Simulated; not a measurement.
**KCSN — ¹⁴N nuclear quadrupole resonance**

Cell: a Materials Project structure (computed, not necessarily an observed phase), taken as it stands.

Space group Pbcm (No. 57); a = 6.5156, b = 11.1390, c = 6.4798 Å.

```csv
site,Wyckoff,site symmetry,x,y,z
K,4d,..m,0.7722,0.8869,0.2500
C,4d,..m,0.2516,0.9854,0.2500
S,4d,..m,0.9005,0.6041,0.2500
N,4d,..m,0.3544,0.8973,0.2500
```

One atom of each set is listed.

Computed with an electronic-structure code: DFT, r2SCAN, plane waves and PAW, scalar-relativistic, 500 eV cutoff, Γ-centred 5×3×5 k-points, Fermi–Dirac smearing 0.02 eV.

¹⁴N: I = 1, Q = 20.44 mb (year-2017 value). Static lattice, zero field.

(1) The simulated lines lie at 0.00211, 1.95, 1.95 MHz. What are |C_Q|, η and |V_zz| at N?

Answers

(1) For I = 1 the lines are ν± = (3/4)|C_Q|(1 ± η/3) and ν₀ = |C_Q|η/2. Here |C_Q| = 2.60 MHz, η = 0.00 and |V_zz| = 5.27 × 10²¹ V/m². The calculation gives V_zz negative; the lines don't show the sign. The site has 1 C at 1.19 Å; also 1 K at 2.72 Å.

At N V_zz points along its bond to C (within 2°).

The largest force is 1.5 eV/Å, so the atoms aren't at the calculated equilibrium and relaxing them would move these values.

Hardware: 1 thread of Arm Neoverse V1 (aarch64; 8 cores open to the job, memory cap 2.5 GiB, no GPU), a shared host with a load of 0.6 a core. Wall time 1.9 min, CPU time 1.9 min, peak memory 1.7 GiB.
